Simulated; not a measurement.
**Hf3Al4C6: do the settings matter for the field gradients?**

Cell: a computed structure from the Materials Project (it need not be an observed phase).

Space group R-3m:H (No. 166); a = 3.3287, c = 48.9097 Å, γ = 120.00°.

| site | Wyckoff | site symmetry | x | y | z |
| --- | --- | --- | --- | --- | --- |
| Hf1 | 6c | 3m | 0.0000 | 0.0000 | 0.6124 |
| Hf3 | 3a | -3m | 0.0000 | 0.0000 | 0.0000 |
| Al4 | 6c | 3m | 0.0000 | 0.0000 | 0.2323 |
| Al5 | 6c | 3m | 0.0000 | 0.0000 | 0.8524 |
| C8 | 6c | 3m | 0.0000 | 0.0000 | 0.3059 |
| C9 | 6c | 3m | 0.0000 | 0.0000 | 0.1924 |
| C10 | 6c | 3m | 0.0000 | 0.0000 | 0.0824 |

One atom of each set is listed; the run and its k-mesh use a cell of 13 atoms with edges of 16.42, 16.42, 16.42 Å.

Reference run. Method: Kohn–Sham DFT, PBE, plane waves and PAW (field gradients read without the response of the frozen cores, which leaves them typically 4 to 6 % off), scalar-relativistic, 420 eV cutoff, Γ-centred 11×11×11 k-points, Fermi–Dirac smearing 0.05 eV.

(1) The input is changed as follows: `kpoints.mp_grid.grid`: [11, 11, 11] → [6, 6, 6]; `scf.algorithm`: not typed → density_mixing. What happens to V_zz (10²¹ V/m²) and η?

Answers

(1) 

```csv
site,V_zz reference,η reference,V_zz changed,η changed
Hf1,0.77,0.00,1.39,0.00
Hf3,-1.75,0.00,-1.09,0.00
Al4,-2.93,0.00,-2.84,0.00
Al5,4.61,0.00,4.54,0.00
C8,-0.089,0.00,<0.005,–
C9,1.26,0.00,1.04,0.00
C10,-0.37,0.00,-0.44,0.00
```

The largest change of V_zz is on Hf3, from -1.75 to -1.09. In per cent, |V_zz| changes by -3 to -2 on Al (all sites that start above 2). SCF iterations: 11 and 9. In the changed run the k-mesh is coarser than the standard one, so its values aren't converged ones.

On the reference run: The run finds no gap above 0.1 eV (a metal, or nearly one), so the gradients can move by 10 % or more with the k-mesh. Without spin–orbit coupling the gradients at and beside Hf can be off by some per cent, at some sites by more.

Cost: of two timed runs behind this (inputs of 13 atoms), the shorter needed 7.5 s of wall time and the longer 39 s, on one thread of AMD EPYC 9R45 (Zen 5). Launch command: `dft run input.yaml --threads 1 --pin off --max-ram 3072MiB --backend cpu --events-out ev --progress --plain --runs-dir out`. The hosts were shared, so the times are rough. The program was a development build.
